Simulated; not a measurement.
What DFT gives for LuH$_{2}$

```
Lu H
1.0
     0.00000    2.49592    2.49592
     2.49592    0.00000    2.49592
     2.49592    2.49592    0.00000
Lu H
1 2
Cartesian
  0.0000 0.0000 0.0000
  1.2480 1.2480 1.2480
  3.7439 3.7439 3.7439
```

Level: PBE, no spin polarisation; 420 eV; 12×12×12 Γ-centred mesh; fermi-dirac occupations (width 0.1 eV); the program, fixed geometry.

Problem. What happens at the Fermi level?

Solution. It is a metal, with about 0.59 states/eV a cell as the mean within 0.25 eV of the Fermi level, mostly Lu d (93 %).

Problem. What is the formation energy?

Solution. -0.66 eV an atom against the elements' usual phases (free molecules for gases, crystals otherwise, with no correction for O₂ or N₂), so it is bound against them; other compounds may still compete. Relaxing would lower it.

Problem. Describe some of the short contacts.

Solution. Lu–H at 2.16 Å: least valence density 0.27 e/Å³ and ELF 0.16 there. H–H at 2.50 Å: least valence density 0.13 e/Å³ and ELF 0.16 there. Both are smooth PAW fields, read partly inside the augmentation spheres.

Problem. Which element gives electrons and which takes them?

Solution. Bader charges in e: Lu +1.59, H -0.79. In the mean Lu gives up most and H takes most.

Origin: a database entry at a rescaled volume.

The run behind this (3 atoms in its input) needed 17 s (wall time) on one thread (processor not recorded). The program was a development build.
